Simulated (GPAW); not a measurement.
As:

```
CELL_PARAMETERS angstrom
2.70368 0.00000 0.00000
0.00000 2.70368 0.00000
0.00000 0.00000 2.70368
ATOMIC_POSITIONS crystal
As 0.50000 0.50000 0.50000
```

This isn't the form of As at room conditions, which is rhombohedral.

- Program: GPAW 26.7.0
- Task: relaxation of cell and atoms
- Functional: PBEsol
- Dispersion: D4
- Potentials or basis: PAW data sets generated in the run's folder for this functional
- Cutoff: 600 eV
- Basis: pw
- k mesh: 10 × 10 × 10
- Occupations: fermi-dirac, width 0.05 eV
- Spin: no spin polarisation

At the start: pressure -3.6 GPa; volume 19.76 Å³/atom.

**Question.** Where does the relaxation end?

**Answer.** Over 3 steps the energy falls by 9.1 meV/atom and the volume is 18.96 Å³/atom (-4.1 %); space group Pm-3m (No. 221, to 0.05 Å).

Step by step:
| step | energy change (eV) | largest force (eV/Å) | pressure (GPa) | volume (Å³) |
| --- | --- | --- | --- | --- |
| 1 | 0.0000 | 0.0000 | -3.61 | 19.76 |
| 2 | -0.0065 | 0.0000 | -1.99 | 19.39 |
| 3 | -0.0091 | 0.0000 | 0.11 | 18.96 |

Final structure:
```yaml
crystal:
  lattice:
    - [2.66643, 0.00000, 0.00000]
    - [0.00000, 2.66643, 0.00000]
    - [0.00000, 0.00000, 2.66643]
  atoms:
    - { symbol: As, position: [0.50000, 0.50000, 0.50000] }
```

Caveat: the real-space grid changes only in steps as the cell moves; pairwise dispersion overbinds metals, which lowers pressure and volume.

Run time: the PBEsol+D4 cell relaxation behind this took 13 s on one thread of Arm Neoverse V2. The host was shared with other jobs.
